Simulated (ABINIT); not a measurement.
AlAs:

```
As Al
1.0
     0.00000    2.83040    2.83040
     2.83040    0.00000    2.83040
     2.83040    2.83040    0.00000
As Al
1 1
Direct
  0.75000 0.75000 0.75000
  0.00000 0.00000 0.00000
```

Base run:

| Property | Result |
| --- | --- |
| Program | ABINIT 10.8.3 (patched build) |
| Functional | revPBE |
| Potentials or basis | JTH PAW PBE v2.0 |
| Cutoff | 490 eV |
| k mesh | 8 × 8 × 8 |
| Occupations | fermi-dirac, width 0.05 eV |
| Spin | no spin polarisation |

Its results: band gap on the k mesh 1.49 eV, indirect (least direct gap 2.14 eV); pressure 3.7 GPa.

The run is repeated on the same cell with these changes: functional from revPBE to WC. What comes out?

Band gap on the k mesh 1.32 eV, indirect (least direct gap 1.92 eV); pressure 0.6 GPa.

WC binds more tightly than revPBE, so the same cell stands under less pressure.

Caveats: the PAW data sets were made with another functional, which shifts forces and pressure a little.

Wall-clock times with 2 atoms in the input: revPBE band structure, 48 s; WC band structure, 48 s. They ran on one thread of Arm Neoverse V1. Launch command: `abinit run.abi > log 2>&1`. Each time covers all that its run computed. The hosts were shared with other jobs, which can slow a run.
